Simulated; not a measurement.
# Property card for Ta$_{2}$C

These are results of DFT PBE, scalar-relativistic, plane waves, PAW, not measurements.

Cutoff 420 eV; k points 16×16×10 on the computed 3-atom cell (Γ-centred); Gaussian smearing, width 0.10 eV; no spin polarisation.

The structure is relaxed at this level of theory with its symmetry kept, and needn't be the ground state of this composition.

```cif
data_structure
_symmetry_space_group_name_H-M 'P4/mmm'
_symmetry_Int_Tables_number 123
_cell_length_a 3.0741
_cell_length_b 3.0741
_cell_length_c 4.4835
_cell_angle_alpha 90.000
_cell_angle_beta 90.000
_cell_angle_gamma 90.000
_cell_volume 42.37
loop_
_atom_site_label
_atom_site_type_symbol
_atom_site_symmetry_multiplicity
_atom_site_Wyckoff_symbol
_atom_site_fract_x
_atom_site_fract_y
_atom_site_fract_z
_atom_site_occupancy
Ta1 Ta 1 d 0.50000 0.50000 0.50000 1
Ta2 Ta 1 a 0.00000 0.00000 0.00000 1
C1 C 1 c 0.50000 0.50000 0.00000 1
```

(1) Formation energy from the elements' standard states (uncorrected)?

(2) Kohn–Sham band gap?

(3) Density of states at the Fermi level?

(4) Orbital (Löwdin) character within 0.5 eV of the Fermi level?

(5) Bader charge by site (e)?

Spin-orbit coupling is left out, which matters for the bands of heavy elements.

## Answers

(1) -0.361 eV/atom.

(2) none (metal).

(3) 1.2 states/eV per cell.

(4) Ta 5d 82 %, C 2p 10 %.

(5) Ta (1 in the cell) 0.67, Ta (1 in the cell) 1.33, C (1 in the cell) -2.00.

Another cell of Ta2C relaxed alike, in P-3m1, lies 256 meV/atom lower, so this cell isn't the stable form at this level.

The cell was found from a structure generator's guess, not taken from experiment. Löwdin shares on free-atom orbitals overweight diffuse shells.

Wall-clock times with 3 atoms in the input, where recorded: PBE single point, 45 s; PBE cell relaxation (2 runs), 38 to 57 s each. They ran on one thread of Intel Xeon Platinum 8488C (Sapphire Rapids). Launch command: `dft run input.yaml --threads 1 --pin off --max-ram 2560MiB --backend cpu --events-out ev --progress --plain --runs-dir out`. This isn't a like-for-like benchmark. The hosts were shared with other jobs. The program was a development build.
